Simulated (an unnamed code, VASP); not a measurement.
Given: the input of a run of the unnamed code on CuO (Tenorite).

input.yaml

```yaml
crystal:
  lattice:
    - [2.3906352041, -1.7470046099, 0.0]
    - [2.3906352041, 1.7470046099, 0.0]
    - [-0.877432255, 0.0, 5.1586662202]
  atoms:
    - { symbol: Cu, position: [0.4968, 0.0032, 0.5] }
    - { symbol: Cu, position: [0.0032, 0.4968, 0.0] }
    - { symbol: O, position: [0.4056, 0.5714, 0.7537] }
    - { symbol: O, position: [0.5714, 0.4056, 0.2537] }
kpoints:
  mp_grid: { grid: [10, 10, 5] }
scf:
  occupations: { method: fermi_dirac, width: 0.05 }
hamiltonian:
  xc: lda
  pseudopotentials: { kind: all_electron, lapw: { basis_error: 0.002 } }
output:
  forces: true
  stress: true
  eigenvalues: true
```

Potentials or basis: all-electron LAPW, scalar-relativistic.

Run with:

```bash
$ dft run input.yaml --threads 2 --pin off --max-ram 6144MiB --backend cpu --events-out ev --progress --plain --runs-dir out
```

Set up the same calculation for VASP 6.6.1. Potentials there: VASP PAW LDA potentials, release 64 (Cu, O).

As run (the cutoff follows the program's own potentials):

The input INCAR:

```
SYSTEM = CuO
  ALGO = Normal
  EDIFF = 1E-6
  ENCUT = 520
  ISIF = 2
  ISMEAR = -1
  LASPH = .True.
  LCHARG = .True.
  LELF = .True.
  LREAL = .False.
  LVHAR = .True.
  LWAVE = .False.
  NBANDS = 25
  NELM = 100
  PREC = Accurate
  SIGMA = 0.05
```

KPOINTS

```
k-points
0
Gamma
  10 10 5
  0 0 0
```

The input POSCAR:

```
CuO
1.0
    2.3906352041     -1.7470046099      0.0000000000
    2.3906352041      1.7470046099      0.0000000000
   -0.8774322550      0.0000000000      5.1586662202
Cu O
2 2
Direct
    0.4968000000      0.0032000000      0.5000000000
    0.0032000000      0.4968000000      0.0000000000
    0.4056000000      0.5714000000      0.7537000000
    0.5714000000      0.4056000000      0.2537000000
```

Potentials or basis: VASP PAW LDA potentials, release 64 (Cu, O).

Command:

```sh
$ cat potpaw_LDA.64/Cu/POTCAR potpaw_LDA.64/O/POTCAR > POTCAR
$ mpirun -np 1 vasp_std > vasp.out
```

Both were run:

|  | VASP | unnamed code | unnamed code less VASP |
| --- | --- | --- | --- |
| gap on the k mesh at the Fermi level (eV) | none | none | - |
| pressure (GPa) | -17.0 | -17.6 | -0.53 |
| largest component of the traceless stress (GPa) | 5.17 | 5.45 | +0.279 |
| rms of the force components (eV/Å) | 0.389 | 0.392 | +0.0021 |

Atom by atom the forces differ by 0.017 eV/Å (rms over components). A gap of «none» marks a metal or a gap that the smearing closes. The unnamed code ran all-electron here, so the differences hold the error of VASP's frozen core and of both bases.

Caveats: the run has no spin polarisation; semilocal functionals often make such compounds metallic where correlation or magnetic order opens a gap, which also shifts bond lengths; so large a pressure means that the cell lies far from this level's equilibrium, or that cutoff or potentials fall short (VASP).

How long it took:

|  | unnamed code | VASP |
| --- | --- | --- |
| wall time | 122 s | not given |
| run on | 2 threads | 1 core |
| processor | AMD EPYC 7R43 (Zen 3) | AMD EPYC 9R45 (Zen 5) |
| launch command | `dft run input.yaml --threads 2 --pin off --max-ram 6144MiB --backend cpu --events-out ev --progress --plain --runs-dir out` | `mpirun -np 1 vasp_std > vasp.out` |

Each run was timed once on a host shared with other jobs, which can slow it. A time includes anything else that the run computed. The unnamed code was a development build. These times show the scale of the cost.
